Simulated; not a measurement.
Space group Pbca (No. 61). a = 5.131 Å, b = 10.147 Å, c = 5.297 Å, α = 90.00°, β = 90.00°, γ = 90.00°
```tsv
atom	site	symmetry	x	y	z
Zr	8c	1	0.7519	0.3843	0.9651
O	8c	1	0.6245	0.2888	0.6272
O	8c	1	0.9977	0.4781	0.2612
```

Equation of state of this ZrO2 structure (not necessarily the ground state), with shape and atoms relaxed at each volume where symmetry leaves them free. Method: DFT PBE, scalar-relativistic, plane waves, PAW.

Settings: cutoff 420 eV, Γ-centred mesh 6×4×4 on the computed 24-atom cell, Gaussian smearing of 0.02 eV; no spin polarisation.

```json
{"V (Å³/atom)": "10.112", "E − E(largest V) (meV/atom)": "63.18", "P (GPa)": "30.85", "gap on mesh (eV)": "3.94"}
{"V (Å³/atom)": "10.457", "E − E(largest V) (meV/atom)": "6.25", "P (GPa)": "22.20", "gap on mesh (eV)": "4.02"}
{"V (Å³/atom)": "10.802", "E − E(largest V) (meV/atom)": "-32.62", "P (GPa)": "14.09", "gap on mesh (eV)": "3.98"}
{"V (Å³/atom)": "11.147", "E − E(largest V) (meV/atom)": "-54.81", "P (GPa)": "6.65", "gap on mesh (eV)": "3.86"}
{"V (Å³/atom)": "11.491", "E − E(largest V) (meV/atom)": "-61.86", "P (GPa)": "0.01", "gap on mesh (eV)": "3.72"}
{"V (Å³/atom)": "11.836", "E − E(largest V) (meV/atom)": "-55.46", "P (GPa)": "-5.79", "gap on mesh (eV)": "3.60"}
{"V (Å³/atom)": "12.181", "E − E(largest V) (meV/atom)": "-37.57", "P (GPa)": "-10.68", "gap on mesh (eV)": "3.51"}
{"V (Å³/atom)": "12.640", "E − E(largest V) (meV/atom)": "0.00", "P (GPa)": "-14.62", "gap on mesh (eV)": "3.49"}
```

**Question.** Fit a third-order Birch–Murnaghan equation to E(V).

**Answer.** V0 = 11.50 Å³/atom, B0 = 200 GPa, B0' = 3.3.

This form isn't the usual stable structure of the compound.

Cost: 8 runs of about 2.1 core-hours in all, on Intel Xeon Processor @ 2.70GHz (shared hosts).